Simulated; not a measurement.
Space group P4_2/mmc (No. 131). a = 3.532 Å, b = 3.532 Å, c = 6.112 Å, α = 90.00°, β = 90.00°, γ = 90.00°
| atom | site | symmetry | x | y | z |
| --- | --- | --- | --- | --- | --- |
| Pt | 2c | mmm. | 0.5000 | 0.0000 | 0.5000 |
| S | 2e | -4m2 | 0.0000 | 0.0000 | 0.7500 |

Equation of state of this PtS structure (not necessarily the ground state), with shape and atoms relaxed at each volume where symmetry leaves them free. Level of theory: DFT PBE, scalar-relativistic, plane waves, PAW.

Cutoff 420 eV; k points 10×10×6 on the computed 4-atom cell (Γ-centred); Gaussian smearing, width 0.02 eV; no spin polarisation.

| V (Å³/atom) | E − E(largest V) (meV/atom) | P (GPa) | gap on mesh (eV) |
| --- | --- | --- | --- |
| 16.771 | 68.49 | 20.27 | 0.55 |
| 17.343 | 7.56 | 14.02 | 0.61 |
| 17.915 | -32.77 | 8.67 | 0.57 |
| 18.486 | -55.19 | 4.01 | 0.50 |
| 19.058 | -62.14 | -0.01 | 0.42 |
| 19.630 | -55.82 | -3.44 | 0.33 |
| 20.202 | -38.18 | -6.36 | 0.25 |
| 20.964 | 0.00 | -9.57 | 0.14 |

**Question.** Fit a third-order Birch–Murnaghan equation, E = E0 + (9V0B0/16)·[(x − 1)³B0' + (x − 1)²(6 − 4x)] with x = (V0/V)^(2/3), to E(V).

**Answer.** V0 = 19.06 Å³/atom, B0 = 123 GPa, B0' = 4.0.

Spin-orbit coupling is left out, which matters for the bands of heavy elements.

It was relaxed from a Materials Project cell.

Cost: one of the runs behind this, the PBE cell relaxation (4 atoms in its input), took 34 s of wall time on one thread of Arm Neoverse V2, with a peak memory of 0.42 GiB. The command was `dft run input.yaml --threads 1 --pin off --max-ram 2560MiB --backend cpu --events-out ev --progress --plain --runs-dir out`. The host was shared with other jobs. The program was a development build.
